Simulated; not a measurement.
**How MnB₂ stores the work of compression**

These are results of DFT PBE, scalar-relativistic, plane waves, PAW, not measurements. (420 eV cutoff, 18×18×14 k-mesh, Gaussian smearing of 0.10 eV, collinear spin)

Starting point, cell and atoms relaxed:

```
Mn B
1.0
     2.98328    0.00000    0.00000
    -1.49164    2.58360    0.00000
     0.00000    0.00000    2.93245
Mn B
1 2
Cartesian
  0.0000 0.0000 0.0000
  0.0000 1.7224 1.4662
  1.4916 0.8612 1.4662
```

Cell and atoms were relaxed at each target pressure within the start's symmetry (P6/mmm), at zero temperature; other phases can be more stable under pressure. H = E + PV with P the target; E is the free energy at the smearing used, whose derivative the pressure is, per atom and counted from zero pressure. The mesh named is that at zero pressure; some other pressures ran on another.

| P (GPa) | V (Å³/atom) | E − E0 (meV) | H − H0 (meV) |
| --- | --- | --- | --- |
| 0 | 7.534 | 0.0 | 0.0 |
| 1 | 7.504 | 0.1 | 46.9 |
| 4 | 7.421 | 1.4 | 186.7 |
| 12 | 7.221 | 11.2 | 552.1 |
| 25 | 6.946 | 42.7 | 1126.5 |
| 50 | 6.530 | 138.0 | 2175.9 |
| 90 | 6.047 | 345.5 | 3742.5 |

Question: Thermodynamics gives dH/dP = V along a relaxed path. Integrate V over P by the trapezoid rule and compare with the computed enthalpies.

Answer: With 1 eV/Å³ = 160.22 GPa, each step adds the mean volume times ΔP / 160.22:
```
P (GPa)  ∫V dP (meV) H − H0 (meV) difference (meV)
      1         46.9          46.9               0.0
      4        186.7         186.7               0.0
     12        552.2         552.1               0.1
     25       1127.0        1126.5               0.5
     50       2178.4        2175.9               2.5
     90       3748.4        3742.5               6.0
```

V(P) curves upward, so the trapezoid rule runs high; integrating a smooth curve through the same points puts that excess at about 5.6 meV at 90 GPa, against the 6.0 meV found.

Question: At 90 GPa, how much of the enthalpy change is stored energy and how much is the PV term?

Answer: E rises by 346 meV/atom and PV is 90 × 6.047 / 160.22 = 3397 meV/atom, so PV makes 91 % of ΔH. So between rival structures at high pressure a small difference in volume can outweigh the difference in energy: 1 % of this volume is worth 34.0 meV/atom at this pressure.

Question: What bulk modulus do the lowest pressures give, and how is the compression shared among the axes?

Answer: From the pressures that the runs reached, -1.00 GPa (7.563 Å³) and 1.02 GPa (7.504 Å³), B = −ΔP/Δln V = 2.02 / 0.0079 = 256 GPa, a mean over that range. The linear compressibilities −Δln(length)/ΔP are 0.97 along a, 0.97 along b, 1.97 along c (in TPa⁻¹). With fixed angles they add up to 1/B: 3.91 against 3.91. Softest: c, at 51 % of the volume change per axis.

Run times: 8 of the runs behind this (inputs of 3 atoms) needed 30 to 72 s of wall time each (median 33 s), on one thread (processor not recorded). Among them: PBE cell relaxation, 72 s. The program was a development build.
